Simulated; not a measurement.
Set up this calculation, as the native input.

```yaml
Task: relaxation of cell and atoms
Functional: revPBE
Dispersion: D4
Potentials_or_basis: built-in PAW
Cutoff: "420 eV (not typed: the program's choice for these potentials)"
k_mesh: 9 × 9 × 8
Occupations: fermi-dirac, width 0.05 eV
Spin: no spin polarisation
```

The system is NbRu.

```
Ru Nb
1.0
     3.00000    0.00000    0.00000
     0.00000    3.00000    0.00000
     0.00000    0.00000    3.38000
Ru Nb
1 1
Direct
  0.50000 0.50000 0.50000
  0.00000 0.00000 0.00000
```

The input as run:

input.yaml

```yaml
crystal:
  lattice:
    - [3.0, 0.0, 0.0]
    - [0.0, 3.0, 0.0]
    - [0.0, 0.0, 3.38]
  atoms:
    - { symbol: Ru, position: [0.5, 0.5, 0.5] }
    - { symbol: Nb, position: [0.0, 0.0, 0.0] }
hamiltonian:
  xc: revpbe
  pseudopotentials: { kind: paw }
  dispersion: d4
kpoints:
  mp_grid: { grid: [9, 9, 8] }
scf:
  occupations: { method: fermi_dirac, width: 0.05 }
output:
  forces: true
  stress: true
  eigenvalues: true
relax:
  f_tol: 0.01
  max_steps: 40
  cell: { stress_tol: 0.05 }
```

Potentials or basis: built-in PAW.

Command:

```console
$ dft run input.yaml --threads 2 --pin off --max-ram 5632MiB --backend cpu --events-out ev --progress --plain --runs-dir out
```

It gave:

```json
{"Relaxed volume": "15.72 Å³/atom", "Relaxed cell": "a = 3.051 Å, b = 3.051 Å, c = 3.378 Å, α = 90.00°, β = 90.00°, γ = 90.00°", "Space group after relaxing (to 0.05 Å)": "P4/mmm (No. 123)", "Energy gained by relaxing": "14.7 meV/atom", "Ionic steps": "5", "Pressure after relaxing": "0.0 GPa", "Band gap on the k mesh": "none (metal or under the smearing width)"}
```

Caveat: the plane-wave basis is chosen anew once the cell has moved, so the energies of steps on either side of that aren't comparable; pairwise dispersion overbinds metals, which lowers pressure and volume; the PAW data sets come from PBE, with cores solved anew for the run's functional, which leaves a small shift of forces and pressure.

Run time: 18 s on 2 threads of Intel(R) Xeon(R) Processor @ 2.50GHz (Skylake/Cascade Lake), on a shared host, peak memory 0.39 GiB.
